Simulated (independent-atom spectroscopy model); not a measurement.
**CsAuSe: microprobe k-ratios**

Material: CsAuSe, density 6.407 g/cm³ (from a cell in the Crystallography Open Database). Simulated microprobe data: single-scattering Monte Carlo (8000 tracks, Dirac elastic cross sections, Joy-Luo stopping), k-ratios against notional pure-element standards, absorption on the way out, no fluorescence or Coster-Kronig feeding. H to Be give no line.

Beam 20 keV at normal incidence, take-off angle 40°.

| line | mass share (%) | k-ratio | k / mass fraction | escaping fraction | mean depth (nm) |
| --- | --- | --- | --- | --- | --- |
| Cs Lα | 32.5 | 0.290 | 0.89 | 0.78 | 410 |
| Au Mα | 48.2 | 0.371 | 0.77 | 0.54 | 450 |
| Se Lα | 19.3 | 0.111 | 0.58 | 0.34 | 460 |

Run: 0.97 s of CPU time on 1 thread of Intel(R) Xeon(R) Processor @ 2.60GHz (shared host), peak memory 0.87 GiB. The time includes the standards where they had not yet been cached.
